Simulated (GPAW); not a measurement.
NbRu:

```xyz
2
Lattice="3.1840 0.0000 0.0000 0.0000 3.1840 0.0000 0.0000 0.0000 3.1840" Properties=species:S:1:pos:R:3 pbc="T T T"
Ru    1.5920    1.5920    1.5920
Nb    0.0000    0.0000    0.0000
```

```yaml
Program: GPAW 26.7.0
Task: relaxation of cell and atoms
Functional: PBEsol
Dispersion: D3(BJ)+ATM
Potentials_or_basis: PAW data sets generated in the run's folder for this functional
Cutoff: 600 eV
Basis: pw
k_mesh: 8 × 8 × 8
Occupations: fermi-dirac, width 0.05 eV
Spin: no spin polarisation
```

At the start: pressure -15.4 GPa; volume 16.14 Å³/atom.

Problem. Where does the relaxation end?

Solution. Over 4 steps the energy falls by 52.8 meV/atom and the volume is 15.10 Å³/atom (-6.5 %); space group Pm-3m (No. 221, to 0.05 Å).

The path:
| step | energy change (eV) | largest force (eV/Å) | pressure (GPa) | volume (Å³) |
| --- | --- | --- | --- | --- |
| 1 | 0.0000 | 0.0000 | -15.42 | 32.28 |
| 2 | -0.0784 | 0.0000 | -8.32 | 31.22 |
| 3 | -0.1054 | 0.0000 | 0.71 | 30.11 |
| 4 | -0.1056 | 0.0000 | -0.03 | 30.19 |

Final structure:
```xyz
2
Lattice="3.1138 0.0000 0.0000 0.0000 3.1138 0.0000 0.0000 0.0000 3.1138" Properties=species:S:1:pos:R:3 pbc="T T T"
Ru    1.5569    1.5569    1.5569
Nb    0.0000    0.0000    0.0000
```

Caveat: the real-space grid changes only in steps as the cell moves; pairwise dispersion overbinds metals, which lowers pressure and volume.

The GPAW run behind this (2 atoms in its input) took 83 s of wall time on one thread of Arm Neoverse V1. The host was shared, so the time is rough.
